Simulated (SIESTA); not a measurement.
**ZrPbO3 under changes of volume**

One of the cells (14.912 Å³/atom); the others are scaled copies at fixed shape and fractional positions:

```
Pb Zr O
1.0
     4.20893    0.00000    0.00000
     0.00000    4.20893    0.00000
     0.00000    0.00000    4.20893
Pb Zr O
1 1 3
Direct
  0.50000 0.50000 0.50000
  0.00000 0.00000 0.00000
  0.00000 0.50000 0.00000
  0.00000 0.00000 0.50000
  0.50000 0.00000 0.00000
```

The cell is a database's computed one.

| Quantity | Value |
| --- | --- |
| Program | SIESTA 5.4.2 |
| Functional | LDA |
| Potentials or basis | PseudoDojo 0.4 standard (LDA files) |
| Basis | DZP (energy shift 0.003 Ry; two zetas on semicore shells) |
| Grid cutoff | 800 Ry |
| Energy shift | 0.003 Ry |
| k mesh | 4 × 4 × 4 |
| Occupations | fermi-dirac, width 0.05 eV |
| Spin | no spin polarisation |

```csv
volume (Å³/atom),energy over the lowest point (meV/atom),pressure (GPa),gap on the mesh (eV)
14.018,0.00,1.3,2.33
14.316,?,?,?
14.614,8.48,-5.6,2.20
14.912,21.72,-8.6,2.14
15.211,40.17,-11.2,2.08
15.509,63.21,-13.5,2.03
15.807,90.42,-15.7,1.97
```

Q: What does the run at 14.316 Å³/atom give?

A: Energy over the lowest point 0.99 meV/atom; pressure -2.3 GPa; gap on the mesh 2.26 eV.

Worked out: A Birch-Murnaghan fit of order 3 (a polynomial in V^(-2/3)) to the other rows has its minimum at 14.12 Å³/atom with B0 = V·E''(V) = 176 GPa and B' = 4.2. It gives 1.03 meV/atom at 14.316 Å³/atom, against the run's 0.99, and -dE/dV = -2.3 GPa, against -2.3. A straight line through the other rows of the gap, of slope -2.98 eV per unit of ln V, gives 2.26 eV, against the run's 2.26.

Energies are extrapolated to zero smearing.

Caveats: spin-orbit coupling is left out, which as a rule narrows the gap of such compounds by several tenths of an eV; the basis of atomic orbitals isn't converged, which shifts pressures, moduli and gaps.

A mesh can miss the band edges.

Run times: 7 timed runs behind this (LDA single point; inputs of 5 atoms) took 93 s to 2 min of wall time each (median 1.7 min), on one thread of Arm Neoverse V2. Launch command of the longest: `siesta ZrPbO3.fdf > ZrPbO3.out 2>&1`. The hosts were shared with other jobs.
